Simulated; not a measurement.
# Gradients around a point defect in ZnO with an O vacancy

Defect: an O vacancy, neutral cell, 47 atoms; a supercell of ZnO (wurtzite type, P6_3mc) built from a structure deposited in the COD, with the ions relaxed around the defect (PBE).

```cif
data_structure
_symmetry_space_group_name_H-M 'P 1'
_symmetry_Int_Tables_number 1
_cell_length_a 9.7482
_cell_length_b 6.4988
_cell_length_c 10.4076
_cell_angle_alpha 90.000
_cell_angle_beta 90.000
_cell_angle_gamma 120.000
_cell_volume 571.00
loop_
_atom_site_label
_atom_site_type_symbol
_atom_site_fract_x
_atom_site_fract_y
_atom_site_fract_z
_atom_site_occupancy
Zn1 Zn 0.11095 0.33359 0.02871 1
Zn2 Zn 0.11115 0.33309 0.50154 1
Zn3 Zn 0.11003 0.83262 0.00132 1
Zn4 Zn 0.11363 0.83522 0.49722 1
Zn5 Zn 0.44440 0.33453 0.00064 1
Zn6 Zn 0.44268 0.33255 0.49829 1
Zn7 Zn 0.44344 0.83157 0.00020 1
Zn8 Zn 0.44120 0.83039 0.49853 1
Zn9 Zn 0.77746 0.33304 0.00089 1
Zn10 Zn 0.77848 0.33057 0.49772 1
Zn11 Zn 0.77917 0.83461 0.00027 1
Zn12 Zn 0.77991 0.83830 0.49826 1
Zn13 Zn 0.21233 0.17953 0.24292 1
Zn14 Zn 0.22096 0.16752 0.75491 1
Zn15 Zn 0.20937 0.63398 0.24258 1
Zn16 Zn 0.22034 0.66353 0.75468 1
Zn17 Zn 0.55207 0.16156 0.24957 1
Zn18 Zn 0.55511 0.16610 0.74848 1
Zn19 Zn 0.55904 0.67191 0.25000 1
Zn20 Zn 0.55602 0.66736 0.74833 1
Zn21 Zn 0.91505 0.18764 0.24170 1
Zn22 Zn 0.89118 0.16883 0.75511 1
Zn23 Zn 0.88870 0.66551 0.25068 1
Zn24 Zn 0.88942 0.66675 0.74758 1
O25 O 0.11122 0.33320 0.69046 1
O26 O 0.11314 0.83483 0.19250 1
O27 O 0.11354 0.83543 0.68989 1
O28 O 0.44122 0.33400 0.19194 1
O29 O 0.44238 0.33212 0.69031 1
O30 O 0.43745 0.82487 0.19128 1
O31 O 0.44162 0.83098 0.69032 1
O32 O 0.77922 0.32917 0.19227 1
O33 O 0.77836 0.33116 0.68986 1
O34 O 0.78351 0.84329 0.19165 1
O35 O 0.77928 0.83718 0.69010 1
O36 O 0.22097 0.16832 0.43430 1
O37 O 0.21859 0.17079 0.94666 1
O38 O 0.22014 0.66228 0.43405 1
O39 O 0.21803 0.65709 0.94611 1
O40 O 0.55472 0.16548 0.44054 1
O41 O 0.55455 0.16564 0.94059 1
O42 O 0.55641 0.66791 0.44090 1
O43 O 0.55692 0.66819 0.94007 1
O44 O 0.89231 0.16958 0.43328 1
O45 O 0.89560 0.17247 0.94611 1
O46 O 0.88916 0.66661 0.44156 1
O47 O 0.88846 0.66576 0.93928 1
```

Atom numbers follow the list; atoms alike are taken as one site, whose name carries the number of the first.

The vacancy sits at fractional position (0.1111, 0.3333, 0.1910).

The numbers come from a DFT calculation (PBE, plane waves and PAW (field gradients read without the response of the frozen cores, which leaves them typically 4 to 6 % off), scalar-relativistic, 420 eV cutoff, Γ-centred 3×4×3 k-points, Fermi–Dirac smearing 0.01 eV).

C_Q = eQV_zz/h, which is 24.18 MHz for Q = 1 b and V_zz = 10²¹ V/m²; η = (V_xx − V_yy)/V_zz.

Moments used: Q(67Zn) = 122.0 mb; Q(17O) = -25.58 mb.

Question: List the sites by distance from the defect with their parameters.

Answer: The run is not spin-polarised.

```tsv
site	atoms alike	distance (Å)	V_zz (10²¹ V/m²)	η	C_Q (MHz)
Zn1	1	1.69	1.61	0.04	4.76
Zn21	1	1.74	1.88	0.21	5.54
Zn15	1	1.78	2.58	0.24	7.60
Zn13	1	1.80	3.12	0.14	9.20
O44	1	3.13	1.53	0.60	-0.944
O37	1	3.13	1.63	0.94	-1.01
O27	1	6.12	-0.23	0.91	0.142
Zn18	1	6.77	1.00	0.20	2.94
```

The nearest sites are listed, then the nearest (where missing) and the farthest of each element: 8 of 47 sites, with |V_zz| up to 2.60 on the others.

In the pure host the sites of O and Zn aren't cubic and carry a gradient already, which isn't given here, so their values aren't the defect's effect alone.

The defect repeats with the cell of 47 atoms, so it feels its images. O27 and Zn18 lie about as near to a second image as to the first, so V_zz and η there (zeros too) aren't those beside a lone defect. The shape of the repeated cell lowers the symmetry of the defect's site from 3m to 1, so η and the spread among like neighbours partly reflect the cell. Where η is near 1 the sign of V_zz means little.

The run behind this (47 atoms in its input) took 2.9 min (wall time) on 4 threads of AMD EPYC 9R45 (Zen 5), with a peak memory of 4.8 GiB. Launch command: `dft run input.yaml --threads 4 --pin off --max-ram 8192MiB --backend cpu --events-out ev --progress --plain --runs-dir out`. The machine was shared with other jobs. The program was a development build.
